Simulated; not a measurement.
A run on MoP2 that went wrong

Intended: MoP2, PBE, plane waves and PAW. The input:

```yaml
crystal:
  lattice:
    - [1.5816962839, -5.5984783355, 0.0]
    - [1.5816962839, 5.5984783355, 0.0]
    - [0.0, 0.0, 4.99442287]
  atoms:
    - { symbol: Mo, position: [0.90647496, 0.09352504, 0.49906604] }
    - { symbol: Mo, position: [0.09352504, 0.90647496, 0.99906604] }
    - { symbol: P, position: [0.5691203, 0.4308797, 0.38022744] }
    - { symbol: P, position: [0.4308797, 0.5691203, 0.88022744] }
    - { symbol: P, position: [0.29964667, 0.70035333, 0.19570753] }
    - { symbol: P, position: [0.70035333, 0.29964667, 0.69570753] }
basis:
  ecutwfc: 420
kpoints:
  mp_grid: { grid: [12, 12, 8] }
hamiltonian:
  xc: pbe
scf:
  occupations: { method: gaussian, width: 0.1 }
  max_iter: 2
output:
  forces: true
  stress: true
  eigenvalues: true
```

Command:

```bash
dft run input.yaml --threads 1 --pin off --max-ram 2560MiB --backend cpu --events-out ev --progress --plain --runs-dir out
```

The program printed (HF is the Harris–Foulkes energy, dr2 the density residual in eV):

```text
Pseudopotential: Mo, paw, valence charge 14, recommended cutoff 420 eV (normal)
Pseudopotential: P, paw, valence charge 5, recommended cutoff 420 eV (normal)
Crystal: 6 atoms, lattice volume = 88.452 Å³
Basis set: ecut = 420 eV, 1743 PW (Γ), exchange–correlation on 80×80×72 points (8 copies of the dense FFT grid, shifted against one another)
Bands: 30, of which v1, the nominal top of the filled ones, is band 24 counted from 1 (23 counted from 0)
Symmetry: 4 space group operations
Space group: Cmc21 (ITA 36), of the structure as read, at distance tolerance 4.5e-5 Å
k-points: 215 of 1152 (time reversal used)
Initial density: superposition of atomic densities, corrected by the library's trained network
SCF iter   1: HF=-12938.037306 eV  Δρ=6.38e-3  dr2=2.23e-2
SCF iter   2: HF=-12938.037588 eV  Δρ=3.54e-3  dr2=6.95e-3
Error: did not converge after 2 iterations: dr2 = 6.95e-3 (threshold 1.00e-7), under the density mixer `msr1`, which `scf.mixing.algorithm: auto` chose by the deck's other keys (type `scf.mixing.algorithm: msr1` to keep it); raise `scf.max_iter`, which need not help a stalled SCF …
```

Question: Name the fault and the cure.

Answer: The fault is too few SCF iterations allowed. The limit came before the density residual met its threshold. The cure is a higher or no limit.

Fix:

```diff
 scf:
-  max_iter: 2
```

Result of the mended run: a pressure of 1.33 GPa, no gap.

The mended run took 51 s on 1 thread of Intel(R) Xeon(R) Processor @ 2.70GHz, with other jobs on the host, peak memory 0.68 GiB.